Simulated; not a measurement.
**Zr: the effect of functional**

Zr:

```
CELL_PARAMETERS angstrom
-1.78554 1.78554 1.78554
1.78554 -1.78554 1.78554
1.78554 1.78554 -1.78554
ATOMIC_POSITIONS crystal
Zr 0.00000 0.00000 0.00000
```

This isn't the form of Zr at room conditions, which is hcp.

The cell isn't the ideal one: volume scaled by 0.96.

Alike in all runs:

```yaml
Program: an electronic-structure code
Task: single point
Potentials_or_basis: built-in PAW
k_mesh: 10 × 10 × 10
Occupations: fermi-dirac, width 0.05 eV
Spin: no spin polarisation
```

```tsv
functional	cutoff	pressure (GPa)
LDA	420 eV (not typed: the program's choice for these potentials)	?
PBEsol	420 eV (not typed: the program's choice for these potentials)	-4.1
r2SCAN	500 eV (not typed: the program's choice for these potentials)	0.5
```

Task: What does the run with functional LDA give?

Result: Pressure -7.0 GPa.

Caveats: the PAW data sets come from PBE, with cores solved anew for the run's functional, which leaves a small shift of forces and pressure.

Wall time of the runs: LDA single point, 0.43 s; PBEsol single point, 0.58 s; r2SCAN single point, 0.87 s. They ran on 2 threads of Arm Neoverse V2. This isn't a like-for-like benchmark. The hosts were shared, so the times are rough. The program was a development build.
